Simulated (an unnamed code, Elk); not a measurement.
How settings move the results for Pt

```yaml
crystal:
  lattice:
    - [0.00000, 1.97158, 1.97158]
    - [1.97158, 0.00000, 1.97158]
    - [1.97158, 1.97158, 0.00000]
  atoms:
    - { symbol: Pt, position: [0.00000, 0.00000, 0.00000] }
```

Conventional cell: a = 3.943 Å, b = 3.943 Å, c = 3.943 Å, α = 90.00°, β = 90.00°, γ = 90.00°. Pt (atom 1) has 12 Pt at 2.79 Å as nearest neighbours.

The cell is the one relaxed in the Materials Project (mp-126), not relaxed further here; entries there can be hypothetical.

Spin–orbit coupling is left out, though it moves levels of the heavy atoms by tenths of an eV or more.

Sphere radii of the base run: Pt 2.43 bohr.

Theory: DFT, PBE, all-electron APW+lo, Dirac cores, scalar-relativistic bands in Elk 11.2.3 with local patches.

Settings: a Γ-centred 14×14×14 k mesh, Fermi–Dirac smearing of 0.0272 eV, R·Kmax = 8 on the mean sphere radius, lmax = 10, no spin polarisation; the unnamed code's LAPW agrees with Elk's plain run of this crystal in finding no gap (where the two part, Elk's levels and gaps are left out). One setting is then changed at a time.

| basis extension | free energy less the base's (meV/atom) | Pt 1s below the Fermi level (eV) | charge in the sphere of Pt (e) | loops | basis size at Γ |
| --- | --- | --- | --- | --- | --- |
| as above (base) | 0.0 | 78312.98 | 76.237 | 18 | 97 |
| conduction local orbitals added | -1.1 | 78312.96 | 76.237 | 18 | 154 |
| nxlo = 2 with conduction local orbitals | ? | 78312.96 | 76.237 | 18 | 174 |
| linearisation energies follow the Fermi level | -0.8 | 78312.98 | 76.237 | 18 | 97 |

**Question.** What belongs in the row "nxlo = 2 with conduction local orbitals", column "free energy less the base's (meV/atom)"?

**Answer.** -3.0.

Wall time of the runs: unnamed code, 37 s. They ran on one thread of Arm Neoverse N1 or Intel Xeon Platinum 8559C (Emerald Rapids), where recorded. Each time covers all that its run computed. Some hosts were shared with other jobs. The unnamed code was a development build.
